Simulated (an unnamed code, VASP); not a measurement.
Two plane-wave programs on MgZnO2

INCAR

```
SYSTEM = MgZnO2
PREC     = Accurate       ! precision mode
ENCUT    = 520            ! plane-wave cutoff, eV
EDIFF    = 1E-7           ! SCF threshold, eV
ISMEAR   = -1             ! smearing method
SIGMA    = 0.05           ! smearing width, eV
LREAL    = .FALSE.        ! projectors in reciprocal space
LASPH    = .TRUE.         ! aspherical terms in the spheres
NELM     = 100            ! most SCF steps
ALGO     = Normal         ! electronic algorithm
ISIF     = 2              ! what is computed and relaxed
LWAVE    = .FALSE.        ! write WAVECAR
LCHARG   = .FALSE.        ! write CHGCAR
GGA      = PE             ! functional
NBANDS   = 21             ! bands
```

KPOINTS

```
regular mesh
0
G
  9 9 5
  0 0 0
```

The input POSCAR:

```
MgZnO2
1.0
    3.3057012125      0.0000000000      0.0000000000
   -1.6528506062      2.8628212273      0.0000000000
    0.0000000000      0.0000000000      5.2091000000
Zn Mg O
1 1 2
Direct
    0.6666666667      0.3333333333      0.0031840000
    0.3333333333      0.6666666667      0.4967400000
    0.6666666667      0.3333333333      0.3893440000
    0.3333333333      0.6666666667      0.8827320000
```

Contents of input.yaml:

```yaml
crystal:
  lattice:
    - [3.3057012125, 0.0, 0.0]
    - [-1.6528506062, 2.8628212273, 0.0]
    - [0.0, 0.0, 5.2091]
  atoms:
    - { symbol: Zn, position: [0.6666666667, 0.3333333333, 0.003184] }
    - { symbol: Mg, position: [0.3333333333, 0.6666666667, 0.49674] }
    - { symbol: O, position: [0.6666666667, 0.3333333333, 0.389344] }
    - { symbol: O, position: [0.3333333333, 0.6666666667, 0.882732] }
hamiltonian:
  xc: pbe
  pseudopotentials: { kind: paw }
kpoints:
  mp_grid: { grid: [9, 9, 5] }
scf:
  occupations: { method: fermi_dirac, width: 0.05 }
output:
  forces: true
  stress: true
  eigenvalues: true
  write_density: true
  write_potential: true
  elf: true
  volumetric_format: npy
```

The cell comes from a database or a generator and needn't be the stable form of this composition.

Alike in both runs: task single point; functional PBE; k mesh 9 × 9 × 5; occupations fermi-dirac, width 0.05 eV; no spin polarisation.

|  | VASP | unnamed code |
| --- | --- | --- |
| version | VASP 6.6.1 | unnamed code |
| potentials or method | VASP PAW PBE potentials, release 64 (Zn, Mg, O) | unnamed-code PAW |
| plane-wave cutoff (eV) | 520 | 420 |
| valence electrons in the cell | 26 | 34 |

|  | VASP | unnamed code | unnamed code less VASP |
| --- | --- | --- | --- |
| gap on the k mesh at the Fermi level (eV) | 1.71 | 1.72 | +0.017 |
| least direct gap on the mesh (eV) | 1.71 | 1.72 | +0.017 |
| pressure (GPa) | -0.5 | -0.7 | -0.21 |
| rms of the force components (eV/Å) | 0.025 | 0.011 | -0.0131 |

Atom by atom the forces differ by 0.025 eV/Å (rms over components). With one functional, cell and mesh, what is left measures potentials, basis and numerics. The two sets of potentials don't hold the same shells in valence.

Caveats: odd divisions of the mesh miss points on the zone boundary, where band edges often lie, so the gap on the mesh can be too wide (unnamed code); the pressure holds a Pulay correction of +0.6 GPa for the finite cutoff (unnamed code).

How long it took:

|  | VASP | unnamed code |
| --- | --- | --- |
| wall time | not given | 1.9 s |
| run on | 1 core | 2 threads |
| processor | Intel Xeon Platinum 8559C (Emerald Rapids) | Intel Xeon 6975P-C (Granite Rapids) |
| launch command | `mpirun -np 1 vasp_std > vasp.out` | `dft run input.yaml --threads 2 --pin off --max-ram 5120MiB --backend cpu --events-out ev --progress --plain --runs-dir out` |

Each run was timed once on a shared host, so it is rough. A run may also have computed things that aren't shown. The unnamed code was a development build. These times show the scale of the cost.
